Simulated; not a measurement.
**Zr2Cu: LAPW beside PAW**

Aim: solve Zr2Cu at one geometry with LAPW, all electrons, PAW with frozen cores and all-electron PAW on datasets made for the crystal, and see where they agree.

Program: an electronic-structure code. Level of theory: DFT LDA, scalar-relativistic. These are calculated values, not measurements.

## (1) The structure to begin with

Symmetry: I4/mmm, No. 139, tetragonal system. The conventional cell has a = 3.220 Å, b = 3.220 Å, c = 11.183 Å, α = 90.00°, β = 90.00°, γ = 90.00°. Around Zr (site symmetry 4mm) lie 4 Cu at 2.90 Å and 8 Zr at 3.04 to 3.22 Å. Cu (site symmetry 4/mmm) is surrounded by 8 Zr at 2.90 Å and 4 Cu at 3.22 Å.

As a file:

```
Zr Cu
1.0
    -1.61020    1.61020    5.59160
     1.61020   -1.61020    5.59160
     1.61020    1.61020   -5.59160
Zr Cu
2 1
Cartesian
  0.0000 0.0000 3.8023
  0.0000 0.0000 7.3809
  0.0000 0.0000 0.0000
```

The cell comes from a crystallographic database entry that wasn't checked; take it as a given geometry, which may be far from equilibrium.

Atoms are numbered in the order of the input: Zr1, Zr2, Cu3.

## (2) LAPW, all electrons

Input file input.yaml:

```yaml
crystal:
  lattice:
    - [-1.6102, 1.6102, 5.5916]
    - [1.6102, -1.6102, 5.5916]
    - [1.6102, 1.6102, -5.5916]
  atoms:
    - { symbol: Zr, position: [0.34, 0.34, 0.0] }
    - { symbol: Zr, position: [0.66, 0.66, 0.0] }
    - { symbol: Cu, position: [0.0, 0.0, 0.0] }
kpoints:
  mp_grid: { grid: [14, 14, 14] }
  band_path:
    path:
      - [0.0, 0.0, 0.0]
      - [0.0, 0.0, 0.5]
      - [0.25, 0.25, 0.25]
      - [0.0, 0.5, 0.0]
      - [0.0, 0.0, 0.0]
      - [0.5, 0.5, -0.5]
      - [0.2707313441, 0.7292686559, -0.2707313441]
      - [-0.2707313441, 0.2707313441, 0.2707313441]
      - [0.0, 0.0, 0.0]
    npoints: 14
scf:
  occupations: { method: fermi_dirac, width: 0.05 }
hamiltonian:
  xc: lda
  pseudopotentials: { kind: all_electron, lapw: { basis_error: 0.001 } }
output:
  forces: true
  stress: true
  eigenvalues: true
  populations: true
  dos: { projected: true, de: 0.2, e_range: [-14, 8] }
```

Command:

```
$ dft run input.yaml --threads 1 --pin off --max-ram 4096MiB --backend cpu --events-out ev --progress --plain --runs-dir out
```

The log of the run:

```text
Zr: projections on atomic orbitals take those of the free atom 1s2 2s2 2p6 3s2 3p6 3d10 4s2 4p6 4d2 5s2, of charge +0.00 (hamiltonian.pseudopotentials.projection_atoms)
Cu: projections on atomic orbitals take those of the free atom 1s2 2s2 2p6 3s2 3p6 3d10 4s1, of charge +0.00 (hamiltonian.pseudopotentials.projection_atoms)
LAPW: plane waves up to 7.468 Å⁻¹, error target 1.0e-3 eV per atom; small_component_spin mean_spin; Cu in spheres of 1.468 Å, 19 of its electrons in bands, Dirac shells []; Zr in spheres of 1.428 Å, 28 of its electrons in bands, Dirac shells []
Engine: dft
Pseudopotentials: kind: all_electron
Pseudopotential: Zr, LAPW, valence charge 28, Koelling and Harmon's equation, gaussian nucleus
Pseudopotential: Cu, LAPW, valence charge 19, Koelling and Harmon's equation, gaussian nucleus
Functional definition: SPW92
  exchange = slater_x
  correlation = pw_c
Crystal: 3 atoms, lattice volume = 57.990 Å³
Basis set: ecut = 212.48515794960505 eV, 393 PW (Γ), FFT grids on a1+a3, a2+a3, a3, exchange–correlation at level 2
Bands: 45, of which v1, the nominal top of the filled ones, is band 38 counted from 1 (37 counted from 0)
Symmetry: 16 space group operations
Space group: I4/mmm (ITA 139), of the structure as read, at distance tolerance 3.9e-5 Å
k-points: 244 of 2744
Non-local potential: Zr, projectors of the file, none
Non-local potential: Cu, projectors of the file, none
Initial density: superposition of atomic densities (chi_scale 0.1, normalization cell, long waves kept (reshape's long-wave potential 0.03 eV rms))
Initial wavefunctions: plane waves of lowest kinetic energy (no species holds an atomic orbital)
Functional: x = slater, c = lda
iter 1 solved again at ethr=4.29e-2 eV; its pass at ethr=1.00e-1 eV (dr2=3.22e1 eV) is discarded
SCF iter   1: F=—  HF=-240611.693348 eV  |F-HF|=—  |Δ(HF+E_count)|=         —  Δρ=1.16e-1  dr2=3.22e1  ethr=4.29e-2  ⟨swp⟩=2.0  Hψ=65155  notcnv=0
preconditioner: auto → Kerker (q_TF=auto, 2.848 Å⁻¹)  [metal: Δε(μ)=0.001 eV  Ē_g=4.222 eV  σ=0.050 eV  W_gap=0.01  n_scr=24 (ndim 8)  ℏωp=21.3 eV  f_vac=0.000  D(μ)=8.11/eV (n_scr^D=120)]
SCF iter   2: F=—  HF=-240666.622979 eV  |F-HF|=—  |Δ(HF+E_count)|=    5.49e1  Δρ=1.00e-1  dr2=1.94e1  ethr=4.29e-2  ⟨swp⟩=2.2  Hψ=31201  notcnv=0
SCF iter   3: F=—  HF=-240624.171463 eV  |F-HF|=—  |Δ(HF+E_count)|=    4.25e1  Δρ=5.98e-2  dr2=5.35e0  ethr=2.59e-2  ⟨swp⟩=2.0  Hψ=30744  notcnv=0
SCF iter   4: F=—  HF=-240607.566724 eV  |F-HF|=—  |Δ(HF+E_count)|=    1.66e1  Δρ=1.69e-2  dr2=7.80e-1  ethr=7.13e-3  ⟨swp⟩=3.0  Hψ=31943  notcnv=0
SCF iter   5: F=—  HF=-240607.411180 eV  |F-HF|=—  |Δ(HF+E_count)|=         —  Δρ=1.80e-2  dr2=3.66e-1  ethr=1.04e-3  ⟨swp⟩=2.6  Hψ=35075  notcnv=0
the basis was enlarged: its passes take 406.7 KiB over the memory plan, 1 of 1 planned eigensolver slots
SCF iter   6: F=—  HF=-240607.050336 eV  |F-HF|=—  |Δ(HF+E_count)|=   3.61e-1  Δρ=1.04e-2  dr2=1.24e-1  ethr=4.88e-4  ⟨swp⟩=2.0  Hψ=33719  notcnv=0
iter 7 solved again at ethr=8.13e-6 eV; its pass at ethr=1.65e-4 eV (dr2=6.10e-3 eV) is discarded
SCF iter   7: F=—  HF=-240606.931925 eV  |F-HF|=—  |Δ(HF+E_count)|=   1.18e-1  Δρ=1.82e-3  dr2=6.08e-3  ethr=8.13e-6  ⟨swp⟩=2.0  Hψ=56386  notcnv=0
SCF iter   8: F=—  HF=-240606.930856 eV  |F-HF|=—  |Δ(HF+E_count)|=   1.07e-3  Δρ=8.24e-4  dr2=7.90e-4  ethr=8.11e-6  ⟨swp⟩=2.0  Hψ=33258  notcnv=0
SCF iter   9: F=—  HF=-240606.931974 eV  |F-HF|=—  |Δ(HF+E_count)|=   1.12e-3  Δρ=1.04e-3  dr2=1.71e-3  ethr=1.05e-6  ⟨swp⟩=2.0  Hψ=33254  notcnv=0  recentre
SCF iter  10: F=—  HF=-240606.931299 eV  |F-HF|=—  |Δ(HF+E_count)|=   6.75e-4  Δρ=7.23e-4  dr2=8.82e-4  ethr=1.05e-6  ⟨swp⟩=2.0  Hψ=33253  notcnv=0
SCF iter  11: F=—  HF=-240606.930583 eV  |F-HF|=—  |Δ(HF+E_count)|=   7.16e-4  Δρ=2.08e-4  dr2=8.45e-5  ethr=1.05e-6  ⟨swp⟩=2.0  Hψ=32296  notcnv=0
SCF iter  12: F=—  HF=-240606.930519 eV  |F-HF|=—  |Δ(HF+E_count)|=   6.35e-5  Δρ=3.29e-5  dr2=2.07e-6  ethr=1.13e-7  ⟨swp⟩=2.0  Hψ=33254  notcnv=0
SCF iter  13: F=—  HF=-240606.930519 eV  |F-HF|=—  |Δ(HF+E_count)|=   2.50e-7  Δρ=1.63e-5  dr2=6.36e-7  ethr=2.76e-9  ⟨swp⟩=2.0  Hψ=33254  notcnv=0
SCF iter  14: F=-240606.930519 eV  HF=-240606.930519 eV  |F-HF|=1.03e-8  |Δ(HF+E_count)|=   2.38e-7  Δρ=2.51e-6  dr2=1.18e-8  ethr=8.48e-10  ⟨swp⟩=2.0  Hψ=33254  notcnv=0
SCF 1 converged in 14 iterations: F = -240606.930519 eV  dr2 = 1.18e-8
NSCF: frozen V_eff on 113 k-points
SCF converged after 14 iterations
Free energy (F): -240606.930519 eV
Harris-Foulkes:  -240606.930519 eV  (|F-HF|=1.03e-8)
Internal energy: -240606.915275 eV  (E = F + TS)
E sigma→0 (E₀):  -240606.922897 eV
Entropy (-TS):   -0.015244 eV (-5.081 meV/atom)
Fermi energy:    15.808330 eV
--- Per-component energies (eV) ---
  E_band       = -7135.234045
  E_kinetic    = 247731.379946
  E_xc         = -7775.304098
  E_electrostatic = -480562.991124  (all electrons and nuclei)
  E_smearing   = -0.015244  (= −TS)
  E_closure    = 0.000000  (closes the sum)
  E_atoms      = -240585.743218  (free atoms, spherical and without spin; not in F)
  Σ components = -240606.930519   (vs F -240606.930519, Δ=0.00e0)
  Basis errors (estimates in eV, not in F): energy 2.4e-4 per atom: plane waves 2.1e-4 (1.1e-4 summed), levels above the bands 4.4e-41, relativity 4.8e-9, radial functions 3.1e-5, core shells 4.0e-7; eigenvalues (radial functions only) 8.5e-7; not estimated: angular momenta, meshes, grids; target (lapw.basis_error) 1.0e-3; muffin-tin radii Cu 1.468 Å, Zr 1.428 Å
--- Forces (eV/Å), atoms counted from 1 ---
  atom   1  Zr     0.00000000     0.00000000     1.02961250
  atom   2  Zr     0.00000000     0.00000000    -1.02961250
  atom   3  Cu     0.00000000    -0.00000000     0.00000000
  max |Σ_I F_I| component: 4.44e-16 eV/Å
--- Stress (GPa, compression-positive) ---
       -6.112249       0.000000      -0.000000
        0.000000      -6.112249       0.000000
       -0.000000       0.000000      -5.829601
  P = ⅓ Tr σ = -6.0180 GPa (-60.180 kbar)
--- Band table (eV; the first three rows and the last of 244) ---
  k-point 0: bands = ["-295.2473", "-295.2473", "-295.2473", "-295.2473", "-295.2339", "-295.2339", "-153.0644", "-153.0644", "-153.0587", "-153.0587", "-153.0511", "-153.0511", "-153.0497", "-153.0497", "-153.0497", "-153.0497", "-96.3228", "-54.1540", "-54.1540", "-54.0931", "-32.9293", "-32.7488", "-11.3070", "-10.8471", "-10.8471", "-10.6031", "-10.5330", "-10.5330", "9.0528", "12.0980", "12.1438", "12.5915", "12.7251", "12.7251", "12.8596", "13.7850", "15.3111", "16.2518", "17.4793", "17.4793", "18.4875", "18.6474", "18.6474", "18.9964", "19.1986"]
  k-point 1: bands = ["-295.2473", "-295.2473", "-295.2473", "-295.2473", "-295.2339", "-295.2339", "-153.0644", "-153.0644", "-153.0587", "-153.0587", "-153.0511", "-153.0511", "-153.0497", "-153.0497", "-153.0497", "-153.0497", "-96.3228", "-54.1541", "-54.1541", "-54.0931", "-32.9205", "-32.7486", "-11.2989", "-10.8863", "-10.8745", "-10.5765", "-10.5670", "-10.5509", "9.2450", "12.1283", "12.1987", "12.5825", "12.6903", "12.8303", "12.9136", "13.9341", "15.2134", "16.2636", "17.2064", "17.3914", "17.6595", "18.5966", "18.6492", "19.5230", "19.9353"]
  k-point 2: bands = ["-295.2473", "-295.2473", "-295.2473", "-295.2473", "-295.2339", "-295.2339", "-153.0644", "-153.0644", "-153.0587", "-153.0587", "-153.0511", "-153.0511", "-153.0497", "-153.0497", "-153.0497", "-153.0497", "-96.3228", "-54.1545", "-54.1545", "-54.0930", "-32.8960", "-32.7480", "-11.2798", "-10.9581", "-10.9508", "-10.6562", "-10.6009", "-10.5392", "9.7853", "12.2189", "12.3391", "12.5553", "12.6155", "12.7381", "13.4232", "14.3110", "14.9296", "16.2566", "16.8172", "17.1437", "17.2136", "18.0306", "18.6988", "19.2996", "21.0017"]
  k-point 243: bands = ["-295.2473", "-295.2473", "-295.2473", "-295.2473", "-295.2339", "-295.2339", "-153.0644", "-153.0644", "-153.0587", "-153.0587", "-153.0511", "-153.0511", "-153.0497", "-153.0497", "-153.0497", "-153.0497", "-96.3228", "-54.1540", "-54.1540", "-54.0931", "-32.9228", "-32.7555", "-11.2066", "-10.8536", "-10.8536", "-10.7134", "-10.5259", "-10.5259", "10.0889", "11.2384", "11.8737", "11.9521", "12.7271", "12.7271", "12.8634", "14.1361", "14.7110", "16.0815", "16.7651", "16.7651", "18.9484", "19.2159", "20.3283", "20.3283", "20.5135"]
--- Löwdin populations: 3 sites ---
  site symbol       q [e]
     0     Zr     40.0315
     1     Zr     40.0315
     2     Cu     28.6602
  spilling = 0.002541 (of n_electrons = 109.000000)
```

Run time: 3.6 min. Hardware: 1 thread of Arm Neoverse V1, shared host; peak memory 1.2 GiB.

Result: pressure -6.02 GPa; no gap; largest force 1.030 eV/Å.

At the corners of the path (eV, zero at the Fermi level):

| point | band 34 | band 35 | band 36 | band 37 | band 38 | band 39 | band 40 |
| --- | --- | --- | --- | --- | --- | --- | --- |
| Γ | -3.08 | -2.95 | -2.02 | -0.50 | 0.44 | 1.67 | 1.67 |
| X | -2.59 | -2.28 | -2.01 | -0.93 | -0.87 | 1.66 | 1.72 |
| P | -2.54 | -2.01 | -1.89 | -1.89 | 0.51 | 0.51 | 2.16 |
| N | -3.12 | -2.26 | -1.25 | -0.78 | 0.66 | 0.81 | 0.81 |
| Γ | -3.08 | -2.95 | -2.02 | -0.50 | 0.44 | 1.67 | 1.67 |
| M | -3.08 | -2.94 | -1.67 | -1.10 | 0.27 | 0.96 | 0.96 |
| S | -3.02 | -1.90 | -1.58 | -0.45 | 0.14 | 0.59 | 0.87 |
| S0 | -3.02 | -1.90 | -1.58 | -0.45 | 0.14 | 0.59 | 0.87 |
| Γ | -3.08 | -2.95 | -2.02 | -0.50 | 0.44 | 1.67 | 1.67 |

States per cell, counted by energy window (eV from the Fermi level, on a grid of 0.20 eV):

| from | to | total | Zr 4d | Cu 3d | Zr 5s |
| --- | --- | --- | --- | --- | --- |
| -7 | -6 | 0.10 | 0.00 | 0.00 | 0.05 |
| -6 | -5 | 0.43 | 0.03 | 0.01 | 0.19 |
| -5 | -4 | 0.96 | 0.24 | 0.15 | 0.21 |
| -4 | -3 | 8.81 | 1.02 | 7.22 | 0.34 |
| -3 | -2 | 2.76 | 0.70 | 1.65 | 0.28 |
| -2 | -1 | 3.18 | 2.25 | 0.43 | 0.31 |
| -1 | 0 | 2.59 | 1.98 | 0.20 | 0.16 |
| 0 | 1 | 3.02 | 2.32 | 0.11 | 0.18 |
| 1 | 2 | 4.15 | 3.71 | 0.11 | 0.09 |
| 2 | 3 | 1.53 | 1.28 | 0.05 | 0.08 |
| 3 | 4 | 2.21 | 1.82 | 0.02 | 0.15 |
| 4 | 5 | 2.64 | 2.21 | 0.02 | 0.18 |

(Part 1 of 2 ends here.)
